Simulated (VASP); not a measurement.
TiSe2:

```xyz
3
Lattice="3.5360 0.0000 0.0000 -1.7680 3.0623 0.0000 0.0000 0.0000 6.0040" Properties=species:S:1:pos:R:3 pbc="T T T"
Se    1.7680    1.0208    4.4718
Se    0.0000    2.0415    1.5322
Ti    0.0000    0.0000    0.0000
```

| Quantity | Value |
| --- | --- |
| Program | VASP 6.6.1 |
| Task | relaxation of cell and atoms |
| Functional | PBEsol |
| Dispersion | D4 |
| Potentials or basis | VASP PAW PBE potentials, release 64 (Se, Ti_sv) |
| Cutoff | 600 eV |
| k mesh | 9 × 9 × 5 |
| Occupations | fermi-dirac, width 0.05 eV |
| Spin | no spin polarisation |

At the start: pressure -3.6 GPa; volume 21.67 Å³/atom.

Q: Where does the relaxation end?

A: Over 13 steps the energy falls by 19.1 meV/atom and the volume is 19.88 Å³/atom (-8.3 %); space group P-3m1 (No. 164, to 0.05 Å).

Step by step:
```tsv
step	energy change (eV)	largest force (eV/Å)	pressure (GPa)	volume (Å³)
1	0.0000	0.0703	-3.56	65.01
2	-0.0160	0.6875	2.86	60.58
3	-0.0319	0.3584	0.01	62.36
4	-0.0422	0.2289	-0.11	61.81
5	-0.0464	0.0472	-0.20	61.02
6	-0.0465	0.0726	-0.15	61.13
7	-0.0509	0.0635	-0.19	60.74
8	-0.0572	0.0224	0.23	59.55
9	-0.0572	0.0191	0.30	59.47
10	-0.0572	0.0200	0.33	59.51
11	-0.0560	0.1117	-0.69	60.06
12	-0.0573	0.0126	-0.05	59.65
13	-0.0573	0.0090	0.03	59.63
```

Final structure:
```
Se Ti
1.0
     3.44685    0.00000    0.00000
    -1.72342    2.98506    0.00000
     0.00000    0.00000    5.79557
Se Ti
2 1
Direct
  0.66667 0.33333 0.73228
  0.33333 0.66667 0.26772
  0.00000 0.00000 0.00000
```

Caveat: the PAW data sets were made with another functional, which shifts forces and pressure a little.

The PBEsol+D4 cell relaxation behind this (3 atoms in its input) took 6.3 min on one MPI rank of Intel Xeon 6975P-C (Granite Rapids). Launch command: `mpirun -np 1 vasp_std > vasp.out`. The host was shared with other jobs, which can slow a run.
